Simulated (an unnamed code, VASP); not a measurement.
# Li2Se in VASP and in the unnamed code

```
Se Li
1.0
     0.00000    3.00250    3.00250
     3.00250    0.00000    3.00250
     3.00250    3.00250    0.00000
Se Li
1 2
Direct
  0.00000 0.00000 0.00000
  0.75000 0.75000 0.75000
  0.25000 0.25000 0.25000
```

Alike in both runs: task relaxation of cell and atoms; functional PBE; dispersion D3(BJ); k mesh 8 × 8 × 8; occupations fermi-dirac, width 0.05 eV; no spin polarisation.

```csv
,VASP,unnamed code
version,VASP 6.6.1,unnamed code
potentials or method,"VASP PAW PBE potentials, release 64 (Se, Li_sv)",unnamed-code PAW
plane-wave cutoff (eV),600,420
valence electrons in the cell,12,22
```

```csv
,VASP,unnamed code,unnamed code less VASP
"gap on the k mesh at the Fermi level, each at its own relaxed structure (eV)",2.90,2.91,+0.010
relaxed volume (Å³/atom),16.70,16.73,+0.027
relaxed cell length with the largest relative difference (Å),4.138,4.140,+0.0022
energy change over the relaxation (meV/atom),-11,-11,+0.6
```

The two sets of potentials don't hold the same shells in valence.

Caveats: the cutoff is under 1.25 times the usual one of these potentials, so pressure, stress and relaxed cells hold a basis-set (Pulay) error (VASP); the plane-wave basis is chosen anew once the cell has moved, so the energies of steps on either side of that aren't comparable (unnamed code). A k mesh can miss the band edges. As with any semilocal functional, this PBE gap is likely too small.

How long it took:

- unnamed code: 3.3 s of wall time on 2 threads of an Arm Neoverse V2, started by `dft run input.yaml --threads 2 --pin off --max-ram 5632MiB --backend cpu --events-out ev --progress --plain --runs-dir out`.

Each run was timed once on a host shared with other jobs, which can slow it. The unnamed code's time covers its whole relaxation, of 4 steps. The unnamed code was a development build.
